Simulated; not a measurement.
Runs of the program on Ga2O3. The typed cell holds 10 atoms: a = 5.282 Å, b = 5.069 Å, c = 5.559 Å, α = 62.66°, β = 59.82°, γ = 57.09°.

```tsv
task	level	cell	k mesh	cutoff (eV)	points for each segment of the path	gap on the mesh (eV)	pressure (GPa)	relaxed volume (Å³/atom)	largest force (eV/Å)
relaxation of cell and atoms	PBEsol+D3(BJ)	relaxed	7 × 7 × 6	420	-	2.85	0.0	9.57	-
single point	PBE	as given	4 × 4 × 4	420	-	1.49	-0.6	-	4.97
relaxation of cell and atoms	LDA	relaxed	7 × 7 × 6	420	-	3.04	0.0	9.41	-
band structure	r2SCAN	as given	7 × 7 × 6	500	10	(b)	(a)	-	4.85
single point	PBE	as given	7 × 7 × 6	250	-	1.30	-0.3	-	5.49
```

Alike in all rows: potentials or basis built-in PAW; no spin polarisation; smearing fermi-dirac 0.05 eV.

Task: Estimate the missing entries.

Result: (a) -9.3; (b) 2.04.

Caveats: odd divisions of the mesh miss points on the zone boundary, where band edges often lie, so the gap on the mesh can be too wide (some runs); the PAW data sets come from PBE, with cores solved anew for the run's functional, which leaves a small shift of forces and pressure (some runs); forces of over 1 eV/Å show positions far from the minimum, so gaps and moduli don't describe the material at rest (some runs); the plane-wave basis is chosen anew once the cell has moved, so the energies of steps on either side of that aren't comparable (some runs); the pressure holds a Pulay correction of +125.5 GPa for the finite cutoff (some runs); the cutoff lies under the one recommended for these potentials (some runs).

A k mesh can miss the band edges, and the runs leave out spin-orbit coupling on Ga.

Wall times with 10 atoms in the input: PBE single point (2 runs), 7.4 to 20 s each; r2SCAN band structure, 77 s; PBEsol+D3(BJ) cell relaxation, 5.5 min; LDA cell relaxation, 5.7 min. They ran on 4 threads of Arm Neoverse V2. Launch command: `dft run input.yaml --threads 4 --pin off --max-ram 11264MiB --backend cpu --events-out ev --progress --plain --runs-dir out`. The times give a sense of scale, and aren't a controlled comparison. The hosts were shared with other jobs. The program was a development build.
